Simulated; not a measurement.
input.yaml

```yaml
crystal:
  lattice:
    - [4.5361444012, 0.0, 0.0]
    - [-2.2680722006, 3.9284162867, 0.0]
    - [0.0, 0.0, 4.7070805558]
  atoms:
    - { symbol: Sr, position: [0.0, 0.0, 0.0] }
    - { symbol: Al, position: [0.3333333333, 0.6666666667, 0.461705244] }
    - { symbol: Al, position: [0.6666666667, 0.3333333333, 0.538294756] }
    - { symbol: H, position: [0.3333333333, 0.6666666667, 0.0965316355] }
    - { symbol: H, position: [0.6666666667, 0.3333333333, 0.9034683645] }
basis:
  ecutwfc: 420
kpoints:
  mp_grid: { grid: [9, 9, 8] }
hamiltonian:
  xc: pbe
  dispersion: d3bj
scf:
  occupations: { method: gaussian, width: 0.1 }
output:
  forces: true
  stress: true
  eigenvalues: true
relax:
  adjacent_minimum: "off"
  f_tol: 0.005
  max_steps: 50
  cell: { stress_tol: 0.05 }
```

It can be run as
```bash
dft run input.yaml --threads 1 --pin off --backend cpu --events-out ev --progress --plain --runs-dir out  # memory cap (--max-ram) not shown
```

The calculation used DFT PBE+D3(BJ), scalar-relativistic, plane waves, PAW.

Abridged output:

```
Pseudopotentials: kind: paw
Pseudopotential: Sr, paw, valence charge 10, recommended cutoff 420 eV (normal)
Pseudopotential: Al, paw, valence charge 3, recommended cutoff 420 eV (normal)
Pseudopotential: H, paw, valence charge 1, recommended cutoff 420 eV (normal)
Functional definition: PBE
Crystal: 5 atoms, lattice volume = 83.880 Å³
Basis set: ecut = 420 eV, 1629 PW (Γ), exchange–correlation on 64×64×64 points (8 copies of the dense FFT grid, shifted against one another)
Bands: 14, of which v1, the nominal top of the filled ones, is band 9 counted from 1 (8 counted from 0)
Symmetry: 12 space group operations
Space group: P-3m1 (ITA 164), of the structure as read, at distance tolerance 4.4e-5 Å
k-points: 81 of 648
Initial density: superposition of atomic densities (neutral atoms: chi_scale 0, normalization atom), corrected by the library's trained network
Initial wavefunctions: pseudopotential atomic-orbital guess
Functional: x = pbe(κ = 0.804, μ = 0.21951497), c = pbe(β = 0.06672455)
SCF iter   1: F=—  HF=-4653.450094 eV  |F-HF|=—  |Δ(HF+E_count)|=         —  Δρ=1.47e-3  dr2=3.62e-3  ethr=1.77e-3  ⟨swp⟩=7.6  Hψ=8778  notcnv=0
SCF iter   2: F=—  HF=-4653.450642 eV  |F-HF|=—  |Δ(HF+E_count)|=   5.48e-4  Δρ=9.31e-4  dr2=1.32e-3  ethr=2.01e-5  ⟨swp⟩=2.1  Hψ=2252  notcnv=0  defer=2
SCF iter   3: F=—  HF=-4653.450544 eV  |F-HF|=—  |Δ(HF+E_count)|=   9.76e-5  Δρ=2.07e-4  dr2=8.02e-5  ethr=7.34e-6  ⟨swp⟩=2.4  Hψ=1460  notcnv=0  defer=2
SCF iter   4: F=—  HF=-4653.450554 eV  |F-HF|=—  |Δ(HF+E_count)|=   9.44e-6  Δρ=9.74e-5  dr2=9.47e-6  ethr=4.46e-7  ⟨swp⟩=2.7  Hψ=1604  notcnv=0  defer=2
SCF iter   5: F=-4653.450553 eV  HF=-4653.450553 eV  |F-HF|=1.73e-8  |Δ(HF+E_count)|=   6.78e-7  Δρ=1.01e-5  dr2=7.43e-8  ethr=5.26e-8  ⟨swp⟩=2.2  Hψ=1508  notcnv=0  defer=2
SCF iter   6: F=-4653.450553 eV  HF=-4653.450553 eV  |F-HF|=2.20e-9  |Δ(HF+E_count)|=   4.10e-8  Δρ=2.92e-6  dr2=7.83e-9  ethr=4.13e-10  ⟨swp⟩=7.3  Hψ=7116  notcnv=0
SCF 1 converged in 6 iterations: F = -4653.450553 eV  dr2 = 7.83e-9
relax step   1: F+E_penalty+E_count = -4653.45055300 eV  Δ(F+E_penalty+E_count) = +0.000e0 eV  max|allowed force component| = 6.389e-3 eV/Å  Δτ_max = 0.0000 Å  P = -1.852 GPa  Ω = 83.880 Å³  (6 SCF iters, dr2 threshold 1.00e-7 eV, accepted)
Crystal: 5 atoms, lattice volume = 77.949 Å³
Basis set: ecut = 420 eV, 1509 PW (Γ), exchange–correlation on 64×64×64 points (8 copies of the dense FFT grid, shifted against one another)
Initial density: handed on by an earlier stage of this run
Initial wavefunctions: those handed on with the density
SCF iter   1: F=—  HF=-4653.474386 eV  |F-HF|=—  |Δ(HF+E_count)|=         —  Δρ=5.49e-3  dr2=1.82e-2  ethr=1.01e-4  ⟨swp⟩=1.7  Hψ=8967  notcnv=0
SCF iter   2: F=—  HF=-4653.470047 eV  |F-HF|=—  |Δ(HF+E_count)|=   4.34e-3  Δρ=2.08e-3  dr2=2.06e-3  ethr=1.01e-4  ⟨swp⟩=2.2  Hψ=1432  notcnv=0
SCF iter   3: F=—  HF=-4653.469767 eV  |F-HF|=—  |Δ(HF+E_count)|=   2.80e-4  Δρ=5.05e-4  dr2=1.28e-4  ethr=1.14e-5  ⟨swp⟩=1.8  Hψ=1398  notcnv=0
SCF iter   4: F=—  HF=-4653.469915 eV  |F-HF|=—  |Δ(HF+E_count)|=   1.48e-4  Δρ=7.46e-5  dr2=2.77e-6  ethr=7.10e-7  ⟨swp⟩=2.2  Hψ=1576  notcnv=0
SCF iter   5: F=-4653.469916 eV  HF=-4653.469916 eV  |F-HF|=1.64e-8  |Δ(HF+E_count)|=   1.08e-6  Δρ=1.61e-5  dr2=1.36e-7  ethr=2.78e-9  ⟨swp⟩=7.4  Hψ=6884  notcnv=0
SCF 2 converged in 5 iterations: F = -4653.469916 eV  dr2 = 1.36e-7
relax step   2: F+E_penalty+E_count = -4653.46991606 eV  Δ(F+E_penalty+E_count) = -1.936e-2 eV  max|allowed force component| = 9.429e-2 eV/Å  Δτ_max = 0.0770 Å  P = +1.189 GPa  Ω = 77.949 Å³  energy of the carried Pulay correction = +2.841e-3 eV  (5 SCF iters, dr2 threshold 5.00e-7 eV, accepted)
Crystal: 5 atoms, lattice volume = 79.873 Å³
Basis set: ecut = 420 eV, 1545 PW (Γ), exchange–correlation on 64×64×64 points (8 copies of the dense FFT grid, shifted against one another)
SCF iter   1: F=—  HF=-4653.477507 eV  |F-HF|=—  |Δ(HF+E_count)|=         —  Δρ=2.41e-3  dr2=3.56e-3  ethr=1.96e-5  ⟨swp⟩=1.3  Hψ=8268  notcnv=0
SCF iter   2: F=—  HF=-4653.476832 eV  |F-HF|=—  |Δ(HF+E_count)|=   6.75e-4  Δρ=1.24e-3  dr2=9.69e-4  ethr=1.96e-5  ⟨swp⟩=1.0  Hψ=1134  notcnv=0
SCF iter   3: F=—  HF=-4653.476597 eV  |F-HF|=—  |Δ(HF+E_count)|=   2.35e-4  Δρ=8.32e-5  dr2=6.11e-6  ethr=5.38e-6  ⟨swp⟩=2.1  Hψ=1378  notcnv=0
SCF iter   4: F=—  HF=-4653.476710 eV  |F-HF|=—  |Δ(HF+E_count)|=   1.13e-4  Δρ=1.52e-5  dr2=2.46e-7  ethr=2.78e-9  ⟨swp⟩=8.1  Hψ=7086  notcnv=0
SCF iter   5: F=-4653.476710 eV  HF=-4653.476710 eV  |F-HF|=4.27e-10  |Δ(HF+E_count)|=   9.23e-9  Δρ=2.47e-6  dr2=3.26e-9  ethr=1.37e-9  ⟨swp⟩=2.9  Hψ=4134  notcnv=0
SCF 3 converged in 5 iterations: F = -4653.476710 eV  dr2 = 3.26e-9
relax step   3: F+E_penalty+E_count = -4653.47670997 eV  Δ(F+E_penalty+E_count) = -6.794e-3 eV  max|allowed force component| = 2.126e-2 eV/Å  Δτ_max = 0.0350 Å  P = +0.019 GPa  Ω = 79.873 Å³  energy of the carried Pulay correction = +1.897e-3 eV  (5 SCF iters, dr2 threshold 5.00e-7 eV, accepted)
Crystal: 5 atoms, lattice volume = 79.816 Å³
SCF iter   1: F=—  HF=-4653.476918 eV  |F-HF|=—  |Δ(HF+E_count)|=         —  Δρ=5.32e-4  dr2=1.95e-4  ethr=1.06e-6  ⟨swp⟩=2.0  Hψ=7900  notcnv=0
SCF iter   2: F=—  HF=-4653.476880 eV  |F-HF|=—  |Δ(HF+E_count)|=   3.87e-5  Δρ=2.76e-4  dr2=5.30e-5  ethr=1.06e-6  ⟨swp⟩=1.0  Hψ=1139  notcnv=0
SCF iter   3: F=—  HF=-4653.477000 eV  |F-HF|=—  |Δ(HF+E_count)|=   1.20e-4  Δρ=2.01e-5  dr2=3.67e-7  ethr=2.94e-7  ⟨swp⟩=2.1  Hψ=1347  notcnv=0
SCF iter   4: F=—  HF=-4653.477000 eV  |F-HF|=—  |Δ(HF+E_count)|=   1.56e-7  Δρ=4.66e-6  dr2=9.68e-9  ethr=1.57e-10  ⟨swp⟩=7.1  Hψ=6082  notcnv=0
SCF iter   5: F=-4653.477000 eV  HF=-4653.477000 eV  |F-HF|=2.91e-11  |Δ(HF+E_count)|=   3.59e-9  Δρ=4.74e-7  dr2=1.47e-10  ethr=5.38e-11  ⟨swp⟩=3.0  Hψ=3653  notcnv=0
SCF 4 converged in 5 iterations: F = -4653.477000 eV  dr2 = 1.47e-10
relax step   4: F+E_penalty+E_count = -4653.47699974 eV  Δ(F+E_penalty+E_count) = -2.898e-4 eV  max|allowed force component| = 2.620e-3 eV/Å  Δτ_max = 0.0087 Å  P = -0.003 GPa  Ω = 79.816 Å³  energy of the carried Pulay correction = +1.924e-3 eV  (5 SCF iters, dr2 threshold 2.82e-8 eV, accepted)
Initial wavefunctions: pseudopotential atomic-orbital guess (no wavefunctions were taken with the density)
SCF iter   1: F=—  HF=-4653.475260 eV  |F-HF|=—  |Δ(HF+E_count)|=         —  Δρ=9.00e-5  dr2=6.57e-7  ethr=7.70e-7  ⟨swp⟩=3.3  Hψ=11980  notcnv=0
SCF iter   2: F=—  HF=-4653.475397 eV  |F-HF|=—  |Δ(HF+E_count)|=   1.36e-4  Δρ=4.62e-5  dr2=1.60e-7  ethr=3.65e-9  ⟨swp⟩=2.7  Hψ=1934  notcnv=0
SCF iter   3: F=—  HF=-4653.475398 eV  |F-HF|=—  |Δ(HF+E_count)|=   1.60e-6  Δρ=3.15e-6  dr2=2.45e-9  ethr=8.91e-10  ⟨swp⟩=2.0  Hψ=1537  notcnv=0
SCF iter   4: F=—  HF=-4653.475398 eV  |F-HF|=—  |Δ(HF+E_count)|=   5.58e-9  Δρ=8.44e-7  dr2=3.76e-10  ethr=1.36e-11  ⟨swp⟩=2.2  Hψ=1653  notcnv=0
SCF iter   5: F=-4653.475398 eV  HF=-4653.475398 eV  |F-HF|=9.09e-13  |Δ(HF+E_count)|=  2.48e-10  Δρ=8.01e-8  dr2=3.91e-12  ethr=1.00e-12  ⟨swp⟩=4.5  Hψ=5728  notcnv=0
SCF 5 converged in 5 iterations: F = -4653.475398 eV  dr2 = 3.91e-12
Crystal: 5 atoms, lattice volume = 79.749 Å³
SCF iter   1: F=—  HF=-4653.475317 eV  |F-HF|=—  |Δ(HF+E_count)|=         —  Δρ=8.33e-5  dr2=4.70e-6  ethr=3.67e-8  ⟨swp⟩=3.1  Hψ=8372  notcnv=0
SCF iter   2: F=—  HF=-4653.475451 eV  |F-HF|=—  |Δ(HF+E_count)|=   1.34e-4  Δρ=4.43e-5  dr2=1.36e-6  ethr=2.61e-8  ⟨swp⟩=2.2  Hψ=1410  notcnv=0
SCF iter   3: F=-4653.475450 eV  HF=-4653.475450 eV  |F-HF|=8.19e-10  |Δ(HF+E_count)|=   2.76e-7  Δρ=4.11e-6  dr2=1.14e-8  ethr=7.33e-11  ⟨swp⟩=5.0  Hψ=5406  notcnv=0
SCF 6 converged in 3 iterations: F = -4653.475450 eV  dr2 = 1.14e-8
relax step   6: F+E_penalty+E_count = -4653.47545040 eV  Δ(F+E_penalty+E_count) = -5.216e-5 eV  max|allowed force component| = 4.862e-4 eV/Å  Δτ_max = 0.0012 Å  P = +0.001 GPa  Ω = 79.749 Å³  energy of the carried Pulay correction = +3.515e-5 eV  (3 SCF iters, dr2 threshold 1.32e-8 eV, accepted)
SCF iter   1: F=—  HF=-4653.475279 eV  |F-HF|=—  |Δ(HF+E_count)|=         —  Δρ=7.25e-6  dr2=2.67e-8  ethr=7.70e-7  ⟨swp⟩=3.3  Hψ=11983  notcnv=0
SCF iter   2: F=—  HF=-4653.475415 eV  |F-HF|=—  |Δ(HF+E_count)|=   1.36e-4  Δρ=2.59e-6  dr2=3.82e-9  ethr=1.48e-10  ⟨swp⟩=4.0  Hψ=2722  notcnv=0
SCF iter   3: F=—  HF=-4653.475415 eV  |F-HF|=—  |Δ(HF+E_count)|=  9.28e-10  Δρ=1.45e-6  dr2=1.25e-9  ethr=2.12e-11  ⟨swp⟩=1.0  Hψ=1138  notcnv=0
SCF iter   4: F=-4653.475415 eV  HF=-4653.475415 eV  |F-HF|=2.73e-12  |Δ(HF+E_count)|=  4.37e-10  Δρ=9.69e-8  dr2=5.53e-12  ethr=1.00e-12  ⟨swp⟩=5.4  Hψ=6444  notcnv=0
SCF 7 converged in 4 iterations: F = -4653.475415 eV  dr2 = 5.53e-12
SCF converged after 4 iterations
Free energy (F): -4653.475415 eV
Harris-Foulkes:  -4653.475415 eV  (|F-HF|=2.73e-12)
Internal energy: -4653.474450 eV  (E = F + TS)
E sigma→0 (E₀):  -4653.474932 eV
Entropy (-TS):   -0.000966 eV (-0.193 meV/atom)
Fermi energy:    6.738388 eV
--- Per-component energies (eV) ---
  E_band       = -94.139711
  E_kinetic    = 317.500183
  E_local      = -712.944656  (includes V_loc(G=0)·N_el)
  E_nonlocal   = 226.050227
  E_hartree    = 183.904925
  E_xc         = -270.550591
  E_vxc        = -242.931606  (∫ρ·V_xc dr)
  E_paw        = -3630.879771  (= ΣΔE_a)
  E_vpaw       = -49.621305  (= ΣTr[D̂ρ^β])
  E_aug_tail   = -0.002413  (compensation charges beyond the density's cutoff)
  E_ewald      = -765.529859
  E_disp       = -1.022494  (pairwise vdW)
  E_smearing   = -0.000966  (= −TS)
--- Forces (eV/Å), atoms counted from 1 ---
  atom   1  Sr     0.00000000     0.00000000     0.00000000
  atom   2  Al     0.00000000     0.00000000     0.00047425
  atom   3  Al     0.00000000     0.00000000    -0.00047425
  atom   4  H      0.00000000     0.00000000    -0.00004429
  atom   5  H      0.00000000     0.00000000     0.00004429
--- Stress (GPa, compression-positive) ---
        0.007667       0.000000       0.000000
        0.000000       0.007667       0.000000
        0.000000       0.000000      -0.011778
  P = ⅓ Tr σ = 0.0012 GPa (0.012 kbar)
--- Band table (eV; the first three rows and the last of 81) ---
  k-point 0: bands = ["-28.7016", "-10.7509", "-10.7086", "-10.7086", "-2.1002", "2.7218", "3.5388", "6.1513", "6.1513", "7.1436", "9.5365", "9.5365", "10.7779", "10.7779"]
  k-point 1: bands = ["-28.7012", "-10.7644", "-10.7075", "-10.7075", "-1.9813", "2.2768", "3.7388", "6.2429", "6.2429", "7.4272", "9.0709", "9.0709", "10.7799", "10.9513"]
  k-point 2: bands = ["-28.7003", "-10.7965", "-10.7049", "-10.7049", "-1.6347", "1.4358", "4.0023", "6.5094", "6.5094", "8.0871", "8.4706", "8.4706", "9.9311", "9.9311"]
  k-point 80: bands = ["-28.6922", "-10.8038", "-10.8038", "-10.8000", "0.8276", "0.8276", "2.7667", "2.7667", "4.6593", "8.3706", "11.0305", "11.0305", "11.8683", "11.9180"]
--- Relaxed structure (5 steps of the walk, 5 accepted, 2 SCFs on fresh bases) ---
  F+E_penalty+E_count = -4653.47541528 eV   max|allowed force component| = 4.742e-4 eV/Å   (the final SCF, on the basis selected at the relaxed cell)
  cell:  # Å, volume = 79.7488 Å³
    - [4.49745529, 0.0, 0.0]
    - [-2.24872764, 3.89491053, 0.0]
    - [0.0, 0.0, 4.55260075]
  atoms:
    - { symbol: Sr, position: [0.0, 0.0, 0.0] }
    - { symbol: Al, position: [0.33333333, 0.66666666, 0.46268047] }
    - { symbol: Al, position: [0.66666666, 0.33333333, 0.53731952] }
    - { symbol: H, position: [0.33333333, 0.66666666, 0.08549354] }
    - { symbol: H, position: [0.66666666, 0.33333333, 0.91450645] }
```

The relaxation met its thresholds.

Run time: the PBE+D3(BJ) cell relaxation behind this (5 atoms in its input) needed 40 s (wall time) on one thread (processor not recorded). The program was a development build.
